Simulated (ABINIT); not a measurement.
ScRh3C:

```
Rh Sc C
1.0
     4.07473    0.00000    0.00000
     0.00000    4.07473    0.00000
     0.00000    0.00000    4.07473
Rh Sc C
3 1 1
Cartesian
  2.0374 2.0374 0.0000
  2.0374 0.0000 2.0374
  0.0000 2.0374 2.0374
  0.0000 0.0000 0.0000
  2.0374 2.0374 2.0374
```

The cell comes from a database or a generator and needn't be the stable form of this composition.

* Program: ABINIT 10.8.3 (patched build)
* Task: single point
* Functional: PBE
* Potentials or basis: JTH PAW PBE v2.0
* Cutoff: 517 eV
* k mesh: 7 × 7 × 7
* Occupations: fermi-dirac, width 0.05 eV
* Spin: no spin polarisation

On this cell: pressure 2.6 GPa; largest force zero by symmetry; band gap on the k mesh none (metal or under the smearing width).

The same run follows on a disturbed copy (atoms moved at random, drawn with an rms of 0.05 Å):

```xyz
5
Lattice="4.0747 0.0000 0.0000 0.0000 4.0747 0.0000 0.0000 0.0000 4.0747" Properties=species:S:1:pos:R:3 pbc="T T T"
Rh    2.0673    2.0630    0.0208
Rh    2.0596   -0.0123    2.0790
Rh    0.0229    2.0706    2.0253
Sc    0.0141   -0.0022   -0.0105
C     2.0276    2.0258    2.0215
```

Q: What does the disturbed cell give?

A: The energy (extrapolated to zero smearing) moves by +4.1 meV/atom; pressure 2.9 GPa; largest force 0.386 eV/Å; band gap on the k mesh none (metal or under the smearing width).

Forces on the atoms (eV/Å):
```
Rh  -0.023 -0.125 -0.364
Rh   0.033  0.280 -0.186
Rh  -0.256 -0.181  0.187
Sc   0.041  0.104  0.120
C    0.205 -0.078  0.244
```

Stress tensor (GPa, compression positive):
```
 2.94 -0.02 -0.01
-0.02  2.75 -0.09
-0.01 -0.09  2.96
```

Of two timed runs behind this (PBE single point; inputs of 5 atoms), the shorter needed 2 min of wall time and the longer 18 min, on one thread of Arm Neoverse V1. Launch command: `abinit run.abi > log 2>&1`. The hosts were shared with other jobs, which can slow a run.
